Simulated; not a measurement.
Crystal: KMnF3.

```
CELL_PARAMETERS angstrom
4.18930 0.00000 0.00000
0.00000 4.18930 0.00000
0.00000 0.00000 4.18930
ATOMIC_POSITIONS crystal
Mn 0.00000 0.00000 0.00000
K 0.50000 0.50000 0.50000
F 0.00000 0.00000 0.50000
F 0.00000 0.50000 0.00000
F 0.50000 0.00000 0.00000
```

Program: an electronic-structure code. Alike in all runs: task band structure; potentials or basis built-in PAW; spin collinear, ferromagnetic start; cell as given; k mesh 6 × 6 × 6; smearing fermi-dirac 0.05 eV.

Question: Order these runs on this cell by their band gap on the k mesh, lowest first.
A. level r2SCAN; cutoff (eV) 500
B. level LDA; cutoff (eV) 420
C. level PBEsol; cutoff (eV) 420

Answer: B (0.89 eV), C (1.07 eV), A (2.02 eV).

Caveats: a cell with one magnetic atom can't hold antiferromagnetic order, which such compounds often take; the magnetic or orbital state may not be the lowest (some runs).

Runs at the PBE level aren't shown here.

Wall time of the runs with 5 atoms in the input: PBEsol band structure, 2.6 s; LDA band structure, 3.2 s; r2SCAN band structure, 5.4 s. They ran on 2 threads of AMD EPYC 9R45 (Zen 5). Each time covers all that its run computed. The hosts were shared, and the program was a development build.
